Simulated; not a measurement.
A first try at a calculation of the elastic constants of AlAs, space group F-43m, using the program, Python API.

Input file `POSCAR`:
```text
AlAs
1.0
   0.00000000    2.83040000    2.83040000
   2.83040000    0.00000000    2.83040000
   2.83040000    2.83040000    0.00000000
Al As
1 1
Direct
   0.00000000    0.00000000    0.00000000
   0.25000000    0.25000000    0.25000000
```

`elastic_alas.py`
```python
import dft
from ase.io import read
import numpy as np

FUNCTIONAL = "pbe"
FILLING = "fixed"
KGRID = (8, 8, 8)


def main() -> None:
    atoms = read("POSCAR", format="vasp")
    structure = dft.Crystal.from_ase(atoms)

    base = (
        structure.calculation()
        .functional(FUNCTIONAL)
        .basis(17 * dft.Ha)
        .occupations(FILLING)
        .kpoints(*KGRID)
    )
    outcome = base.elastic("relaxed_ion", amplitude=1e-06).run(threads=1)
    elastic = outcome.elastic

    C = np.asarray(elastic.c_gpa)
    for i in range(6):
        for j in range(i, 6):
            if abs(C[i, j]) > 0.05:
                print(f"C{i + 1}{j + 1} = {C[i, j]:.1f} GPa")
    print("smallest eigenvalue of C:", round(elastic.stability.min_eigenvalue_gpa, 1), "GPa; tensor positive definite:", elastic.stability.min_eigenvalue_gpa > 0)
    if elastic.stability.min_eigenvalue_gpa > 0:
        m = elastic.moduli
        print(f"K = {m.k_hill_gpa:.1f}, G = {m.g_hill_gpa:.1f}, E = {m.youngs_gpa:.1f} GPa, Poisson ratio {m.poisson:.3f}, K/G = {m.k_hill_gpa / m.g_hill_gpa:.2f}")


if __name__ == "__main__":
    main()
```

Output of `python elastic_alas.py`:
```text
DeckWarning: elastic: scf.convergence.dr2_threshold = 1e-13 eV (this run's default) is looser than the 2.5e-17 eV advised at elastic.amplitude = 1e-6. Elastic constants divide stress differences by the amplitude, so a small SCF error in a stress becomes a large one in a constant, unseen in the output: at amplitude 2e-3 the clamped-ion constants of small cells erred by tens of per cent at 1e-7 eV and about one at 1e-10. Set scf.convergence.dr2_threshold to 2.5e-17 eV or tighter; if the SCF [...]
DeckWarning: elastic: elastic.amplitude = 1e-6 is under 1e-3, the smallest value that the input manual advises. Under elastic.basis: reselect (the default) a strained cell's stress can jump where the strain carries plane waves across the cutoff. Elastic constants are stress differences divided by the amplitude, so the smaller the amplitude, the larger the error that such a jump leaves in a constant, and tightening scf.convergence.dr2_threshold does not remove it. Raise elastic.amplitude, [...]
C11 = 114.1 GPa
C12 = 60.1 GPa
C13 = 60.1 GPa
C22 = 114.1 GPa
C23 = 60.1 GPa
C33 = 114.1 GPa
C44 = 78.8 GPa
C55 = 78.8 GPa
C66 = 78.8 GPa
smallest eigenvalue of C: 54.0 GPa; tensor positive definite: True
K = 78.1, G = 51.4, E = 126.4 GPa, Poisson ratio 0.230, K/G = 1.52
```
(Warnings from the package without file and line, shortened.)

The script ran to its end, but the result can't be trusted. Why?

The fault: amplitude far too small. The change:

```diff
--- before
+++ after
@@ -20,3 +20,3 @@
     )
-    outcome = base.elastic("relaxed_ion", amplitude=1e-06).run(threads=1)
+    outcome = base.elastic("relaxed_ion").run(threads=1)
     elastic = outcome.elastic
```

With that change:

Running `python elastic_alas.py` prints:
```text
C11 = 114.2 GPa
C12 = 60.1 GPa
C13 = 60.1 GPa
C22 = 114.2 GPa
C23 = 60.1 GPa
C33 = 114.2 GPa
C44 = 52.8 GPa
C55 = 52.8 GPa
C66 = 52.8 GPa
smallest eigenvalue of C: 52.8 GPa; tensor positive definite: True
K = 78.1, G = 40.4, E = 103.3 GPa, Poisson ratio 0.280, K/G = 1.94
```

Caveats:
- Under fixed occupations the level called the Fermi level is the highest filled one on the SCF mesh; off the mesh a filled band can lie a little above it.
- A positive definite tensor excludes instabilities under uniform strain alone; phonons elsewhere in the zone can still be imaginary.
- The starting cell is as deposited in a crystallographic database; the results hold for this polymorph, which needn't be the stable one.
- The constants belong to the cell that was strained; where it wasn't relaxed first it may be under stress.
- Wall time of the script: 54 s on 1 thread of Intel(R) Xeon(R) Processor @ 2.30GHz, with other jobs on the host, peak memory 0.64 GiB.
